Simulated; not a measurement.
Input and command of a calculation (plane waves; scalar-relativistic PAW potentials unless the input names others):

```yaml
crystal:
  lattice:
    - [0.0, 2.5340041645, 2.5340041645]
    - [2.5340041645, 0.0, 2.5340041645]
    - [2.5340041645, 2.5340041645, 0.0]
  atoms:
    - { symbol: Co, position: [0.0, 0.0, 0.0], spin: 1.85 }
    - { symbol: Co, position: [0.25, 0.25, 0.25], spin: 1.85 }
basis:
  ecutwfc: 420
kpoints:
  mp_grid: { grid: [14, 14, 14] }
hamiltonian:
  xc: pbe
scf:
  occupations: { method: gaussian, width: 0.1 }
  max_iter: 60
output:
  forces: true
  eigenvalues: true
  stress: true
magnetization:
  spin_polarized: true
relax:
  adjacent_minimum: "off"
  f_tol: 0.01
  max_steps: 1
  cell: { stress_tol: 0.1 }
```

```bash
dft run input.yaml --threads 1 --pin off --max-ram 2560MiB --backend cpu --events-out ev --progress --plain --runs-dir out
```

Abridged log:
```
Basis set: ecut = 420 eV, 609 PW (Γ), exchange–correlation on 48×48×48 points (8 copies of the dense FFT grid, shifted against one another)
Bands: 23, of which v1, the nominal top of the filled ones, is band 17 counted from 1 (16 counted from 0)
Symmetry: 48 space group operations
k-points: 104 of 2744
SCF iter   1: F=—  HF=-10247.658348 eV  |F-HF|=—  |Δ(HF+E_count)|=         —  Δρ=4.69e-2 (↑1.65e-2 ↓4.69e-2) dr2=3.27e-1  dr2_m=2.21e-1  M=3.616 μB ∫|m|=3.681 μB  β_m=0.30  ethr=9.48e-4  ⟨swp⟩=1.0  Hψ=24826  notcnv=0
Mixer restart at iter 1: flushing history
spin=Collinear: Kerker preconditioning applied to the charge; magnetization (m = ρ↑ − ρ↓) channel mixes plain (no charge-response kernel on spin).
SCF iter   2: F=—  HF=-10248.170060 eV  |F-HF|=—  |Δ(HF+E_count)|=   5.12e-1  Δρ=2.70e-2 (↑2.70e-2 ↓2.46e-2) dr2=2.26e-1  dr2_m=1.43e-1  M=3.605 μB ∫|m|=3.698 μB  β_m=0.54  ethr=9.48e-4  ⟨swp⟩=2.0  Hψ=5972  notcnv=0
SCF iter   3: F=—  HF=-10249.161370 eV  |F-HF|=—  |Δ(HF+E_count)|=         —  Δρ=2.16e-2 (↑2.16e-2 ↓1.18e-2) dr2=2.71e-1  dr2_m=3.72e-2  M=3.561 μB ∫|m|=3.698 μB  β_m=0.54  ethr=6.65e-4  ⟨swp⟩=2.1  Hψ=7291  notcnv=0
Mixer restart at iter 3: flushing history
SCF iter   4: F=—  HF=-10249.578398 eV  |F-HF|=—  |Δ(HF+E_count)|=   4.17e-1  Δρ=1.05e-2 (↑1.05e-2 ↓8.95e-3) dr2=1.54e-1  dr2_m=5.62e-3  M=3.515 μB ∫|m|=3.682 μB  β_m=0.77  ethr=6.65e-4  ⟨swp⟩=2.2  Hψ=8140  notcnv=0  defer=113
SCF iter   5: F=—  HF=-10249.718977 eV  |F-HF|=—  |Δ(HF+E_count)|=   1.41e-1  Δρ=7.12e-3 (↑4.27e-3 ↓7.12e-3) dr2=5.82e-2  dr2_m=1.02e-3  M=3.435 μB ∫|m|=3.652 μB  β_m=0.87  ethr=4.52e-4  ⟨swp⟩=2.1  Hψ=7539  notcnv=0  defer=147
SCF iter   6: F=—  HF=-10249.705353 eV  |F-HF|=—  |Δ(HF+E_count)|=   1.36e-2  Δρ=1.32e-2 (↑1.32e-2 ↓1.27e-2) dr2=1.05e-1  dr2_m=1.82e-4  M=3.437 μB ∫|m|=3.659 μB  β_m=0.70  ethr=1.71e-4  ⟨swp⟩=2.5  Hψ=9880  notcnv=0  defer=159
SCF iter   7: F=—  HF=-10249.707879 eV  |F-HF|=—  |Δ(HF+E_count)|=   2.53e-3  Δρ=6.27e-3 (↑4.97e-3 ↓6.27e-3) dr2=1.95e-2  dr2_m=2.20e-4  M=3.451 μB ∫|m|=3.669 μB  β_m=0.85  ethr=1.71e-4  ⟨swp⟩=2.1  Hψ=8174  notcnv=0  defer=170
SCF iter   8: F=—  HF=-10249.708467 eV  |F-HF|=—  |Δ(HF+E_count)|=   5.88e-4  Δρ=1.61e-3 (↑1.43e-3 ↓1.61e-3) dr2=1.71e-3  dr2_m=8.71e-6  M=3.459 μB ∫|m|=3.678 μB  β_m=0.92  ethr=5.73e-5  ⟨swp⟩=2.1  Hψ=7279  notcnv=0  defer=170
SCF iter   9: F=—  HF=-10249.708845 eV  |F-HF|=—  |Δ(HF+E_count)|=   3.78e-4  Δρ=1.31e-4 (↑9.34e-5 ↓1.31e-4) dr2=1.04e-5  dr2_m=5.45e-7  M=3.462 μB ∫|m|=3.681 μB  β_m=0.96  ethr=5.02e-6  ⟨swp⟩=2.2  Hψ=8253  notcnv=0  defer=170
SCF iter  10: F=—  HF=-10249.708836 eV  |F-HF|=—  |Δ(HF+E_count)|=   8.96e-6  Δρ=3.65e-5 (↑1.60e-5 ↓3.65e-5) dr2=7.26e-7  dr2_m=7.80e-8  M=3.462 μB ∫|m|=3.681 μB  β_m=0.98  ethr=3.05e-8  ⟨swp⟩=2.0  Hψ=7647  notcnv=0  defer=170
SCF iter  11: F=—  HF=-10249.708837 eV  |F-HF|=—  |Δ(HF+E_count)|=   6.77e-7  Δρ=4.02e-5 (↑1.78e-5 ↓4.02e-5) dr2=7.37e-7  dr2_m=4.53e-8  M=3.462 μB ∫|m|=3.681 μB  β_m=0.99  ethr=2.14e-9  ⟨swp⟩=1.7  Hψ=5002  notcnv=0  defer=170
SCF iter  12: F=—  HF=-10249.708837 eV  |F-HF|=—  |Δ(HF+E_count)|=   1.14e-8  Δρ=1.81e-6 (↑1.81e-6 ↓1.69e-6) dr2=7.23e-10  dr2_m=5.92e-10  M=3.462 μB ∫|m|=3.681 μB  β_m=1.00  ethr=2.14e-9  ⟨swp⟩=2.0  Hψ=6630  notcnv=0  defer=170
SCF iter  13: F=—  HF=-10249.708837 eV  |F-HF|=—  |Δ(HF+E_count)|=   3.46e-9  Δρ=1.42e-6 (↑6.78e-7 ↓1.42e-6) dr2=8.68e-10  dr2_m=5.65e-11  M=3.462 μB ∫|m|=3.681 μB  β_m=1.00  ethr=2.13e-12  ⟨swp⟩=2.0  Hψ=8268  notcnv=0  defer=170
SCF iter  14: F=—  HF=-10249.708837 eV  |F-HF|=—  |Δ(HF+E_count)|=  1.31e-10  Δρ=7.00e-8 (↑7.00e-8 ↓5.06e-8) dr2=1.46e-12  dr2_m=4.15e-13  M=3.462 μB ∫|m|=3.681 μB  β_m=1.00  ethr=2.13e-12  ⟨swp⟩=2.0  Hψ=6648  notcnv=0  defer=170
SCF iter  15: F=-10249.708837 eV  HF=-10249.708837 eV  |F-HF|=1.82e-12  |Δ(HF+E_count)|=  3.64e-12  Δρ=1.27e-8 (↑1.27e-8 ↓9.39e-9) dr2=3.22e-14  dr2_m=1.22e-14  M=3.462 μB ∫|m|=3.681 μB  ethr=1.00e-12  ⟨swp⟩=4.9  Hψ=16030  notcnv=0
SCF 1 converged in 15 iterations: F = -10249.708837 eV  dr2 = 3.22e-14
relax step   1: F+E_penalty+E_count = -10249.70883697 eV  Δ(F+E_penalty+E_count) = +0.000e0 eV  max|allowed force component| = 1.388e-17 eV/Å  Δτ_max = 0.0000 Å  P = +0.718 GPa  Ω = 32.543 Å³  (15 SCF iters, accepted)
Step failed. What follows is not a result of the run: it is the report of the last solve that finished, which converged after 15 SCF iterations.
Magnetization: 3.4622 μB (18.7311 up, 15.2689 down)
Absolute magnetization: 3.6821 μB (∫|ρ↑−ρ↓|, with the PAW one-centre terms)
Spin contamination: 0.0662 ħ² per cell (⟨S²⟩ above its minimum at these occupations)
Per-site moments (μB) at R_I (Å): [(1.74389522, 0.90523619), (1.74389522, 0.90523619)]
Free energy (F): -10249.708837 eV
Harris-Foulkes:  -10249.708837 eV  (|F-HF|=1.82e-12)
Internal energy: -10249.697925 eV  (E = F + TS)
E sigma→0 (E₀):  -10249.703381 eV
Entropy (-TS):   -0.010912 eV (-5.456 meV/atom)
Fermi energy:    10.959896 eV
--- Forces (eV/Å), atoms counted from 1 ---
  atom   1  Co     0.00000000     0.00000000     0.00000000
  atom   2  Co     0.00000000     0.00000000     0.00000000
--- Stress (GPa, compression-positive) ---
        0.717988       0.000000       0.000000
        0.000000       0.717988       0.000000
        0.000000       0.000000       0.717988
  P = ⅓ Tr σ = 0.7180 GPa (7.180 kbar)
End of that report.
this run last wrote the structure of step 1 to <dir>
```

**Question.** Find the fault.

**Answer.** The fault is too few relaxation steps (relax.max_steps: 60 → 1, the first being the value of the sound run). Setting it back cures it. The log, from which this was withheld above, says: «Error: variable-cell relaxation did not converge after 1 steps: max|allowed force component| = 1.39e-17 eV/Å (threshold 1.0e-2), largest principal stress residual = 7.18e-1 GPa on the free part of the cell (threshold 1.0e-1). Raise `relax.max_steps` over both its present limit and 1, loosen the thresholds …» The run stopped without converging. A reference run from the same start on usual settings converged, and the end of its own relaxation has pressure 0.01 GPa, largest force 0.000 eV/Å, no gap on the mesh.

Time: 15 s on 1 thread of Arm Neoverse V1, with other jobs on the host, peak memory 0.38 GiB.